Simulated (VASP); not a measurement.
Input of a VASP 6.6.1 run:

Contents of INCAR:

```
SYSTEM = InPt3
ALGO = Fast
EDIFF = 1E-6
ENCUT = 520
GGA = PE
ISIF = 2
ISMEAR = 0
LASPH = .TRUE.
LCHARG = .FALSE.
LREAL = .FALSE.
LWAVE = .FALSE.
NBANDS = 30
NELM = 100
PREC = Accurate
SIGMA = 0.1
```

The input KPOINTS:

```
k-points
0
G
  4 4 4
  0 0 0
```

File POSCAR:

```
InPt3
1.0
    4.0467657314      0.0000000000      0.0000000000
    0.0000000000      4.0467657314      0.0000000000
    0.0000000000      0.0000000000      4.0467657314
In Pt
1 3
Direct
    0.0000000000      0.0000000000      0.0000000000
    0.0000000000      0.5000000000      0.5000000000
    0.5000000000      0.0000000000      0.5000000000
    0.5000000000      0.5000000000      0.0000000000
```

Potentials or basis: VASP PAW PBE potentials, release 64 (In_d, Pt).

Launch:

```console
$ cat potpaw_PBE.64/In_d/POTCAR potpaw_PBE.64/Pt/POTCAR > POTCAR
$ mpirun -np 1 vasp_std > vasp.out
```

(1) Predict the band gap on the k mesh.

(2) What does it give for the pressure?

## Answers

(1) none (metal or under the smearing width).

(2) -0.2 GPa.

Caveat: the k mesh is coarse (spacing up to 0.39 Å⁻¹), so the values aren't converged.

The PBE single point behind this (4 atoms in its input) took 17 s of wall time on one MPI rank of Intel Xeon Platinum 8488C (Sapphire Rapids). The host was shared, so the time is rough.
